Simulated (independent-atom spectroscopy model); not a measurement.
Calculated for a thin film: kinematic factor at the mean atomic weight, Rutherford cross section in the laboratory frame with L'Ecuyer screening, area = atoms × cross section. Energy loss, isotope splitting and nuclear resonances are left out, resolution is ideal, and atoms about as light as the ion give no peak. Conditions: 2 MeV ⁴He ions, scattering angle 165°.

**Question.** Every element of the compound shows at least one peak. Which elements are present, and in what ratio?

```
energy (keV)  relative intensity
         512                25.2
         732                99.1
        1001               100.0
```

In this model the signal per atom, relative to the largest, is 0.252 for the peak at 512, 0.496 for the peak at 732, 1.00 for the peak at 1001.

**Answer.** NaCO₂. Assignments: 512 C, 732 O, 1001 Na. Intensity over signal per atom gives C 25.2/0.252 ≈ 100, O 99.1/0.496 ≈ 200, Na 100.0/1.00 ≈ 100, in the ratio 1 : 2 : 1.
